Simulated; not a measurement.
A run of the program is set up as follows.

input.yaml

```yaml
crystal:
  lattice:
    - [0.0, 3.169, 3.169]
    - [3.169, 0.0, 3.169]
    - [3.169, 3.169, 0.0]
  atoms:
    - { symbol: Ir, position: [0.0, 0.0, 0.0] }
    - { symbol: Sn, position: [0.75, 0.75, 0.75] }
    - { symbol: Sn, position: [0.25, 0.25, 0.25] }
hamiltonian:
  xc: r2scan
  pseudopotentials: { kind: paw }
  dispersion: d3bjatm
kpoints:
  mp_grid: { grid: [7, 7, 7] }
scf:
  occupations: { method: fermi_dirac, width: 0.05 }
output:
  forces: true
  stress: true
  eigenvalues: true
relax:
  f_tol: 0.01
  max_steps: 40
  cell: { stress_tol: 0.05 }
```

Potentials or basis: built-in PAW.

Launch:

```console
$ dft run input.yaml --threads 2 --pin off --max-ram 5632MiB --backend cpu --events-out ev --progress --plain --runs-dir out
```

(1) Predict the band gap on the k mesh.

(2) What does it give for the relaxed cell?

(3) Estimate the relaxed volume.

(4) Estimate the space group after relaxing (to 0.05 Å).

## Answers

(1) none (metal or under the smearing width).

(2) a = 4.485 Å, b = 4.485 Å, c = 4.485 Å, α = 60.00°, β = 60.00°, γ = 60.00°.

(3) 21.26 Å³/atom.

(4) Fm-3m (No. 225).

Caveat: pairwise dispersion overbinds metals, which lowers pressure and volume; the PAW data sets come from PBE, with cores solved anew for the run's functional, which leaves a small shift of forces and pressure.

A run of the calculation behind this (3 atoms in its input) took 14 s on 2 threads of Arm Neoverse V1, with a peak memory of 0.55 GiB. The host was shared with other jobs. The program was a development build.
